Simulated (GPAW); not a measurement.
# Nb3Si (Pm-3m) in GPAW: convergence with bands over the usual count

Aim: find how far bands over the usual count must go before the results for Nb3Si settle, at PBE. This setting moves, with any that are tied to it; all else stays.

All numbers are computed with GPAW 26.7.0; they aren't measurements. Logs are shortened: lines on timing, memory, paths and dates and some standing lists are left out, and cuts for length are marked. The log counts tension as positive stress, the text compression.

## (1) Starting point

It takes space group Pm-3m (No. 221, cubic). Conventional cell: a = 4.220 Å, b = 4.220 Å, c = 4.220 Å, α = 90.00°, β = 90.00°, γ = 90.00°. Around Nb (site symmetry 4/mmm) lie 8 Nb at 2.98 Å and 4 Si at 2.98 Å. Si (site symmetry m-3m) is surrounded by 12 Nb at 2.98 Å.

## (2) With bands over the usual count 0.72

Contents of run.py:

```python
from ase.dft.bandgap import bandgap
from ase.io import read, write
from ase.units import GPa
from gpaw import GPAW, PW

atoms = read('POSCAR')

calc = GPAW(mode=PW(600),
            xc='PBE',
            kpts={'size': (6, 6, 6), 'gamma': True},
            occupations={'name': 'fermi-dirac', 'width': 0.05},
            nbands=29,
            convergence={'density': 1e-05, 'energy': 1e-05},
            maxiter=100,
            txt='gpaw.txt')
atoms.calc = calc
energy = atoms.get_potential_energy()
forces = atoms.get_forces()
stress = atoms.get_stress()
calc.write('gs.gpw')
write('result.traj', atoms)
print(f'Energy: {energy:.6f} eV')
print('Forces (eV/A):')
print(forces.round(4))
print('Stress (GPa):', (stress / GPa).round(3))
print('Fermi level:', round(calc.get_fermi_level(), 4), 'eV')
print(f'Gap: {bandgap(calc)[0]:.4f} eV, direct: {bandgap(calc, direct=True)[0]:.4f} eV')
```

Contents of POSCAR:

```
Nb3Si
1.0
    4.2200000000      0.0000000000      0.0000000000
    0.0000000000      4.2200000000      0.0000000000
    0.0000000000      0.0000000000      4.2200000000
Nb Si
3 1
Direct
    0.5000000000      0.5000000000      0.0000000000
    0.5000000000      0.0000000000      0.5000000000
    0.0000000000      0.5000000000      0.5000000000
    0.0000000000      0.0000000000      0.0000000000
```

Potentials or basis: GPAW PAW data sets (gpaw-data 1.2.1), pw.

The run is started by

```bash
> OMP_NUM_THREADS=1 python run.py
```

gpaw.txt:

```text
__  _  _
 | _ |_)|_||  |
 |__||  | ||/\| - 26.7.0

Input parameters:
  mode=PW(ecut=600.0),
  convergence={'density': 1e-05, 'energy': 1e-05},
  kpts=MonkhorstPack(size=(6, 6, 6), gamma=True),
  maxiter=100,
  nbands=29,
  occupations=Occupations(name='fermi-dirac', width=0.05),
  xc=XC(name='PBE')

Diagonalizing LCAO Hamiltonian
Converting LCAO to pw mode
    .---------.
   /|         |
  / |         |
 *  |         |
 | Nb         |
 |  .---------.
 | /  Nbb    /
 |/         /
 Si--------*

Atoms  # Å, Bohr magnetons
|   | symbol |        x |        y |        z |    initial magnetic moments |
|---|--------|----------|----------|----------|-----------------------------|
| 0 |     Nb | 2.110000 | 2.110000 | 0.000000 | ( 0.0000,  0.0000,  0.0000) |
| 1 |     Nb | 2.110000 | 0.000000 | 2.110000 | ( 0.0000,  0.0000,  0.0000) |
| 2 |     Nb | 0.000000 | 2.110000 | 2.110000 | ( 0.0000,  0.0000,  0.0000) |
| 3 |     Si | 0.000000 | 0.000000 | 0.000000 | ( 0.0000,  0.0000,  0.0000) |

Unit cell  # Å
| periodic |        x |        y |        z |  lengths |    angles |
|----------|----------|----------|----------|----------|-----------|
|      yes | 4.220000 | 0.000000 | 0.000000 | 4.220000 | 90.000000 |
|      yes | 0.000000 | 4.220000 | 0.000000 | 4.220000 | 90.000000 |
|      yes | 0.000000 | 0.000000 | 4.220000 | 4.220000 | 90.000000 |

Number of symmetries: 48
Symmetry operations  # r_c * U_cc + t_c -> r_c
|    | kind |            matrix            |
|----|------|------------------------------|
|  0 |  E   |  1, 0, 0,  0, 1, 0,  0, 0, 1 |
|  1 |  σ   |  1, 0, 0,  0, 1, 0,  0, 0,-1 |
|  2 |  σ   |  1, 0, 0,  0, 0, 1,  0, 1, 0 |
|  3 |  C4  |  1, 0, 0,  0, 0, 1,  0,-1, 0 |
|  4 |  C4  |  1, 0, 0,  0, 0,-1,  0, 1, 0 |
|  5 |  σ   |  1, 0, 0,  0, 0,-1,  0,-1, 0 |
|  6 |  σ   |  1, 0, 0,  0,-1, 0,  0, 0, 1 |
|  7 |  C2  |  1, 0, 0,  0,-1, 0,  0, 0,-1 |
|  8 |  σ   |  0, 1, 0,  1, 0, 0,  0, 0, 1 |
|  9 |  C2  |  0, 1, 0,  1, 0, 0,  0, 0,-1 |
| 10 |  C3  |  0, 1, 0,  0, 0, 1,  1, 0, 0 |
| 11 |  S6  |  0, 1, 0,  0, 0, 1, -1, 0, 0 |
| 12 |  S6  |  0, 1, 0,  0, 0,-1,  1, 0, 0 |
| 13 |  C3  |  0, 1, 0,  0, 0,-1, -1, 0, 0 |
[... 159 lines left out ...]

convergence criteria:
- Maximum integral of absolute [dens]ity change: 1e-05 electrons / valence electron
- Maximum [total energy] change in last 3 cyles: 1e-05 eV / valence electron
- Maximum integral of absolute [eigenst]ate change: 4e-08 eV^2 / valence electron
maximum number of iterations: 100

SCF iterations
|iter     | |      energy | eigst |  dens |
|---------|-|-------------|-------|-------|
|iter:   1| |  -39.339341 | +0.17 |       |
|iter:   2| |  -38.864460 | -1.82 | -0.97 |
|iter:   3| |  -37.050098 | -0.30 | -1.01 |
|iter:   4| |  -37.013717 | -1.64 | -1.68 |
|iter:   5| |  -37.002901 | -2.54 | -1.96 |
|iter:   6| |  -37.004245 | -3.81 | -2.32 |
|iter:   7| |  -37.004280 | -4.62 | -3.23 |
|iter:   8| |  -37.004272c| -6.13 | -3.86 |
|iter:   9| |  -37.004273c| -7.55c| -4.54 |
|iter:  10| |  -37.004273c| -8.14c| -5.45c|

Converged in 10 steps
Energy contributions relative to reference atoms: (reference = -319604.787618)

Energy contributions:
  Kinetic:         -23.679422
  Coulomb:           5.994470
  Zero:             -0.114617
  External:          0.000000
  Xc:              -19.181931
  Entropy:          -0.045544
  Spinorbit:         0.000000
  ----------------------------
  Free energy:     -37.027045
  Extrapolated:    -37.004273

dipole moment: (-24.596205, -24.596205, -24.596205)  # |e|*Ang

Fermi level: 9.827
Eigenvalues  # (at kpt = [0.000, 0.000, 0.000])
| band index |      eig [eV] | occ [0-2] |
|------------|---------------|-----------|
|          0 |       -44.976 |     2.000 |
|        ... |               |           |
|         14 |         7.102 |     2.000 |
|         15 |         7.102 |     2.000 |
|         16 |         7.427 |     2.000 |
|         17 |         7.427 |     2.000 |
|         18 |         7.427 |     2.000 |
|         19 |         9.470 |     1.998 |
|         20 |         9.470 |     1.998 |
|         21 |         9.470 |     1.998 |
|         22 |        11.257 |     0.000 |
|         23 |        11.257 |     0.000 |
|         24 |        11.257 |     0.000 |
|         25 |        13.251 |     0.000 |
|         26 |        13.251 |     0.000 |
|         27 |        13.286 |     0.000 |
|         28 |        14.365 |     0.000 |

No gap
No difference between direct/indirect transitions

Forces  # eV/Ang
|        x |        y |        z |
|----------|----------|----------|
| -0.00000 | -0.00000 |  0.00000 |  # Nb   0
|  0.00000 | -0.00000 | -0.00000 |  # Nb   1
| -0.00000 |  0.00000 |  0.00000 |  # Nb   2
|  0.00000 |  0.00000 |  0.00000 |  # Si   3

Stress tensor  # eV/Ang^3
|         x |         y |        z |
|-----------|-----------|----------|
|  0.098965 | -0.000000 | 0.000000 |
| -0.000000 |  0.098965 | 0.000000 |
|  0.000000 |  0.000000 | 0.098965 |

# Writing to gs.gpw (mode='')
```

stdout:

```text
Energy: -37.004273 eV
Forces (eV/A):
[[-0. -0.  0.]
 [ 0. -0. -0.]
 [-0.  0.  0.]
 [ 0.  0.  0.]]
Stress (GPa): [15.856 15.856 15.856  0.     0.    -0.   ]
Fermi level: 9.8269 eV
Gap: 0.0000 eV, direct: 0.0000 eV
```

It took 24 s on 1 thread of Arm Neoverse V2, shared host; peak memory 0.19 GiB.

What came out:

* Free energy: -37.0270 eV
* Pressure: -15.9 GPa
* Band gap on the k mesh: none (metal or under the smearing width)

## (3) With bands over the usual count 0.8

Edit run.py of step 2 so:

```diff
@@ -11,3 +11,3 @@
             occupations={'name': 'fermi-dirac', 'width': 0.05},
-            nbands=29,
+            nbands=32,
             convergence={'density': 1e-05, 'energy': 1e-05},
```

POSCAR is that of step 2.

Potentials or basis: GPAW PAW data sets (gpaw-data 1.2.1), pw.

The run is started by

```bash
> OMP_NUM_THREADS=1 python run.py
```

Run time: 27 s. Hardware: 1 thread of Arm Neoverse V2, shared host; peak memory 0.19 GiB.

It converged, with:

| Quantity | Value |
| --- | --- |
| Free energy | -37.0270 eV |
| Pressure | -15.9 GPa |
| Band gap on the k mesh | none (metal or under the smearing width) |

## (4) With bands over the usual count 0.9

Edit run.py of step 3 so:

```diff
@@ -11,3 +11,3 @@
             occupations={'name': 'fermi-dirac', 'width': 0.05},
-            nbands=32,
+            nbands=36,
             convergence={'density': 1e-05, 'energy': 1e-05},
```

POSCAR is that of step 3.

The run is started by

```bash
> OMP_NUM_THREADS=1 python run.py
```

Run time: 30 s. Hardware: 1 thread of Arm Neoverse V2, shared host; peak memory 0.19 GiB.

The run converged. Its results:

- Free energy: -37.0270 eV
- Pressure: -15.9 GPa
- Band gap on the k mesh: none (metal or under the smearing width)

## (5) With bands over the usual count 1

Edit run.py of step 4 so:

```diff
@@ -11,3 +11,3 @@
             occupations={'name': 'fermi-dirac', 'width': 0.05},
-            nbands=36,
+            nbands=40,
             convergence={'density': 1e-05, 'energy': 1e-05},
```

POSCAR is that of step 4.

The run is started by

```bash
> OMP_NUM_THREADS=1 python run.py
```

Run time: 33 s. Hardware: 1 thread of Arm Neoverse V2, shared host; peak memory 0.2 GiB.

It converged, with:

* Free energy: -37.0270 eV
* Pressure: -15.9 GPa
* Band gap on the k mesh: none (metal or under the smearing width)

## (6) With bands over the usual count 1.3

Edit run.py of step 5 so:

```diff
@@ -11,3 +11,3 @@
             occupations={'name': 'fermi-dirac', 'width': 0.05},
-            nbands=40,
+            nbands=52,
             convergence={'density': 1e-05, 'energy': 1e-05},
```

POSCAR is that of step 5.

Potentials or basis: GPAW PAW data sets (gpaw-data 1.2.1), pw.

The run is started by

```bash
> OMP_NUM_THREADS=1 python run.py
```

It took 43 s on 1 thread of Arm Neoverse V2, shared host; peak memory 0.21 GiB.

It converged, with:

```yaml
Free_energy: -37.0270 eV
Pressure: -15.9 GPa
Band_gap_on_the_k_mesh: none (metal or under the smearing width)
```

## (7) With bands over the usual count 1.7

Edit run.py of step 6 so:

```diff
@@ -11,3 +11,3 @@
             occupations={'name': 'fermi-dirac', 'width': 0.05},
-            nbands=52,
+            nbands=67,
             convergence={'density': 1e-05, 'energy': 1e-05},
```

POSCAR is that of step 6.

The run is started by

```bash
> OMP_NUM_THREADS=1 python run.py
```

Wall time 86 s (1 thread of Arm Neoverse V2, shared host); peak memory 0.22 GiB.

It converged, with:

```
Free energy            : -37.0270 eV
Pressure               : -15.9 GPa
Band gap on the k mesh : none (metal or under the smearing width)
```

## (8) With bands over the usual count 2.5

Edit run.py of step 7 so:

```diff
@@ -11,3 +11,3 @@
             occupations={'name': 'fermi-dirac', 'width': 0.05},
-            nbands=67,
+            nbands=99,
             convergence={'density': 1e-05, 'energy': 1e-05},
```

POSCAR is that of step 7.

The run is started by

```bash
> OMP_NUM_THREADS=1 python run.py
```

It took 2.4 min on 1 thread of Arm Neoverse V2, shared host; peak memory 0.25 GiB.

It converged, with:

* Free energy: -37.0270 eV
* Pressure: -15.9 GPa
* Band gap on the k mesh: none (metal or under the smearing width)

## (9) The series at a glance

| bands over the usual count | energy less the tightest run, at zero smearing (meV/atom) | SCF cycles | CPU time (s) | peak memory (GiB) |
| --- | --- | --- | --- | --- |
| 0.72 | 0.00 | 10 | 24 | 0.19 |
| 0.8 | 0.00 | 10 | 27 | 0.19 |
| 0.9 | 0.00 | 10 | 30 | 0.19 |
| 1 | 0.00 | 10 | 32 | 0.2 |
| 1.3 | 0.00 | 10 | 42 | 0.21 |
| 1.7 | 0.00 | 16 | 86 | 0.22 |
| 2.5 | 0.00 | 17 | 140 | 0.25 |

Against the tightest run, the energy stays within 1 meV/atom from 0.72 on. The tightest run that finished is the yardstick and may itself not be fully converged.

Caveats: so large a pressure means that the cell lies far from this level's equilibrium, or that cutoff or potentials fall short.
